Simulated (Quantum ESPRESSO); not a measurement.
Crystal: CdO (Monteponite).

```
Cd O
1.0
     0.00000    2.34950    2.34950
     2.34950    0.00000    2.34950
     2.34950    2.34950    0.00000
Cd O
1 1
Direct
  0.00000 0.00000 0.00000
  0.50000 0.50000 0.50000
```

Base run:

```yaml
Program: Quantum ESPRESSO 7.5
Functional: PBE0
Potentials_or_basis: SG15 PBE 1.2
Cutoff: 1197 eV
Density_cutoff: 4789 eV
k_mesh: 6 × 6 × 6
Occupations: fermi-dirac, width 0.05 eV
Spin: no spin polarisation
```

Its results: band gap on the k mesh 1.36 eV, indirect (least direct gap 2.78 eV).

**Question.** The run is repeated on the same cell with these changes: functional from PBE0 to PBEsol; q mesh for exact exchange from 6 × 6 × 6 to none. What comes out?

**Answer.** Band gap on the k mesh none (metal or under the smearing width).

Caveats: some runs use coarse meshes; this crystal is a semiconductor, whose small gap the functional closes, so the metal is an error of the method (some runs).

A k mesh can miss the band edges.

Wall-clock times with 2 atoms in the input: PBEsol single point, 4.2 s on 4 MPI ranks of Intel Xeon 6975P-C (Granite Rapids); PBE0 single point, 18 min on 4 MPI ranks of Arm Neoverse V1. This isn't a like-for-like benchmark. The hosts were shared with other jobs, which can slow a run.
